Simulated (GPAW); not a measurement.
Runs of GPAW 26.7.0 on C. The structure is hexagonal, space group P6_3/mmc (No. 194). The conventional cell has a = 2.522 Å, b = 2.522 Å, c = 8.237 Å, α = 90.00°, β = 90.00°, γ = 120.00°. C (site symmetry 3m) is surrounded by 4 C at 1.54 Å. C (site symmetry 3m) has 4 C at 1.54 Å as nearest neighbours. This is a hexagonal form of diamond, not graphite.

```csv
task,level,potentials or basis,cell,k mesh,cutoff (eV),optimizer,fmax,max steps,band path,band points,grid spacing,gap on the mesh (eV),pressure (GPa),relaxed volume (Å³/atom),largest force (eV/Å)
relaxation of cell and atoms,rSCAN+D3(BJ),"GPAW PAW data sets (gpaw-data 1.2.1), pw",relaxed,7 × 7 × 2,800,LBFGS,0.02 eV/Å,60,-,-,-,(a),0.2,(b),0.01
band structure,LDA,"JTH PAW 2.0, LDA, pw",as given,7 × 7 × 2,800,-,-,-,"GMKGALHA,LM,KH",60,-,4.38,-13.7,-,0.33
relaxation of cell and atoms,TASK,"GPAW PAW data sets (gpaw-data 1.2.1), pw",relaxed,7 × 7 × 2,800,BFGS,0.05 eV/Å,100,-,-,-,4.75,-0.1,5.86,0.01
phonons,PBE+D3(BJ)+ATM,"GPAW PAW data sets (gpaw-data 1.2.1), fd",atoms relaxed,10 × 10 × 3,-,-,-,-,-,-,0.16 Å,4.47,-,-,-
```

Alike in all rows: no spin polarisation; smearing fermi-dirac 0.05 eV.

Fill in the values left out.

(a) 4.86; (b) 5.57.

Caveats: an odd mesh through Γ misses points on the zone boundary, where band edges often lie (some runs); the real-space grid changes only in steps as the cell moves (some runs); the PAW data sets were made with another functional, which shifts forces and pressure a little (some runs); the program truncates these outside data sets (some runs); the real-space grid adds noise to forces (some runs).

Run times: 4 timed runs behind this took 94 s to 33 min of wall time each, on one thread of Arm Neoverse V1. For example: LDA band structure, 94 s; rSCAN+D3(BJ) cell relaxation, 11 min; TASK cell relaxation, 13 min. This isn't a like-for-like benchmark. The hosts were shared, so the times are rough.
